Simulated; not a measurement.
CO on a (100) slab of Ti (Fm-3m (No. 225)), 4 planes, outer planes Ti (top) and Ti (bottom), 1 a cell of 32.6 Å², relaxed and still whole (its atoms last):

```yaml
crystal:
  lattice:
    - [5.71028, 0.00000, 0.00000]
    - [0.00000, 5.71028, 0.00000]
    - [0.00000, 0.00000, 25.20667]
  atoms:
    - { symbol: Ti, position: [0.25000, 0.25000, 0.31738] }
    - { symbol: Ti, position: [0.25000, 0.75000, 0.31738] }
    - { symbol: Ti, position: [0.75000, 0.25000, 0.31738] }
    - { symbol: Ti, position: [0.75000, 0.75000, 0.31738] }
    - { symbol: Ti, position: [0.50000, 0.50000, 0.39747] }
    - { symbol: Ti, position: [0.50000, 0.00000, 0.39747] }
    - { symbol: Ti, position: [0.00000, 0.50000, 0.39747] }
    - { symbol: Ti, position: [0.00000, 0.00000, 0.39747] }
    - { symbol: Ti, position: [0.74978, 0.74978, 0.48043] }
    - { symbol: Ti, position: [0.74978, 0.25022, 0.48043] }
    - { symbol: Ti, position: [0.25022, 0.74978, 0.48043] }
    - { symbol: Ti, position: [0.25022, 0.25022, 0.48043] }
    - { symbol: Ti, position: [0.00000, 0.00000, 0.56151] }
    - { symbol: Ti, position: [0.00000, 0.50000, 0.55563] }
    - { symbol: Ti, position: [0.50000, 0.00000, 0.55563] }
    - { symbol: Ti, position: [0.50000, 0.50000, 0.55483] }
    - { symbol: C, position: [0.00000, 0.00000, 0.69623] }
    - { symbol: O, position: [0.00000, 0.00000, 0.65051] }
```

Method: DFT PBE+D3(BJ), scalar-relativistic, plane waves, PAW. Cutoff 420 eV; k points 4×4×1 on the computed 18-atom cell (Γ-centred); Gaussian smearing, width 0.10 eV; no spin polarisation. A dipole correction removes the field between periodic images along c.

It binds with 0.28 eV a molecule against the clean slab and the free molecule (no zero-point or thermal terms); its shortest contact is O–Ti 2.24 Å. Take first-order desorption with no barrier to adsorption, no reaction on the face and an assumed prefactor of 10^13 s⁻¹.

Task: How long does a molecule stay at 400 K?

Result: τ = ν⁻¹·exp(E/k_BT) with k_BT = 0.0345 eV: E/k_BT = 8.1, so τ ≈ 3×10^-10 s. At about one hit a site a second (10⁻⁶ mbar) the coverage is near τ × 1 s⁻¹, so a layer needs more than atmospheric pressure.

Task: Where does its peak lie in a desorption experiment heated at 2 K/s?

Result: The peak obeys E/(k_B·T_p²) = (ν/β)·exp(−E/k_BT_p). Solving gives T_p ≈ 107 K (E/k_BT_p = 30.5). An error of 0.1 eV in E moves it by about 38 K, and larger molecules have larger prefactors, which lowers it.

The reference crystal is the fcc form of Ti, which isn't its usual structure.

Wall time of the runs, where recorded: PBE+D3(BJ) cell relaxation, 2.9 s on 4 threads; PBE+D3(BJ) single point (3 runs, 2 to 18 atoms), 1.5 to 12 s each on 4 threads; PBE+D3(BJ) relaxation (5 runs, 2 to 18 atoms), 44 s to 6.6 min each on 1 to 4 threads. They ran on Intel Xeon 6975P-C (Granite Rapids) or Intel Xeon at 2.7 GHz (where recorded). Launch command of the longest: `dft run input.yaml --threads 4 --pin off --max-ram 10240MiB --backend cpu --events-out ev --progress --plain --runs-dir out`. Each time covers all that its run computed. Some hosts were shared, and the program was a development build.
